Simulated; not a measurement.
TaC:

```
CELL_PARAMETERS angstrom
0.00000 2.22300 2.22300
2.22300 0.00000 2.22300
2.22300 2.22300 0.00000
ATOMIC_POSITIONS crystal
Ta 0.00000 0.00000 0.00000
C 0.50000 0.50000 0.50000
```

Base run:

```yaml
Program: an electronic-structure code
Functional: revPBE
Potentials_or_basis: built-in PAW
Cutoff: "420 eV (not typed: the program's choice for these potentials)"
k_mesh: 10 × 10 × 10
Occupations: fermi-dirac, width 0.05 eV
Spin: no spin polarisation
```

Its results: band gap on the k mesh none (metal or under the smearing width); pressure 9.8 GPa.

Problem. The run is repeated on the same cell with these changes: functional from revPBE to PBE. What comes out?

Solution. Band gap on the k mesh none (metal or under the smearing width); pressure 6.6 GPa.

PBE binds more tightly than revPBE, so the same cell stands under less pressure.

Caveats: spin-orbit coupling is left out, which moves the levels of the heavy elements; the PAW data sets come from PBE, with cores solved anew for the run's functional, which leaves a small shift of forces and pressure (some runs).

Wall-clock times with 2 atoms in the input: PBE band structure, 1.3 s; revPBE band structure, 1.4 s. They ran on 2 threads of Arm Neoverse V1. Each time covers all that its run computed. The hosts were shared, and the program was a development build.
